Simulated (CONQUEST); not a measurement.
## HgSe under changes of volume

One of the cells (28.067 Å³/atom); the others are scaled copies at fixed shape and fractional positions:

```
Hg Se
1.0
     4.29780    0.00000    0.00000
     0.00000    4.29780    0.00000
     0.00000    0.00000    6.07800
Hg Se
2 2
Cartesian
  0.0000 0.0000 0.0000
  2.1489 2.1489 3.0390
  0.0000 2.1489 1.5195
  2.1489 0.0000 4.5585
```

* Program: CONQUEST 1.3
* Functional: LDA
* Potentials or basis: PseudoDojo NC LDA, DZP, grid of 48 × 48 × 60 points
* k mesh: 6 × 6 × 5
* Occupations: fermi-dirac, width 0.05 eV
* Spin: no spin polarisation

```tsv
volume (Å³/atom)	energy over the lowest point (meV/atom)	pressure (GPa)
26.383	30.11	5.2
26.944	14.95	3.5
27.505	?	?
28.067	0.59	0.8
28.628	0.00	-0.4
29.189	3.33	-1.5
29.751	9.98	-2.4
```

Question: What does the run at 27.505 Å³/atom give?

Answer: Energy over the lowest point 5.40 meV/atom; pressure 2.0 GPa.

Worked out: A Birch-Murnaghan fit of order 3 (a polynomial in V^(-2/3)) to the other rows has its minimum at 28.41 Å³/atom with B0 = V·E''(V) = 57 GPa and B' = 5.2. It gives 5.34 meV/atom at 27.505 Å³/atom, against the run's 5.40, and -dE/dV = 2.0 GPa, against 2.0.

Energies are extrapolated to zero smearing.

Caveats: the basis of atomic orbitals isn't converged, which shifts pressures, moduli and gaps; the run breaks the cell's symmetry a little (some runs).

Cost: 7 timed runs behind this (LDA equation of state) needed 30 to 40 s of wall time each (median 37 s), on one thread of Intel Xeon 6975P-C (Granite Rapids). Launch command: `Conquest`. The hosts were shared with other jobs, which can slow a run.
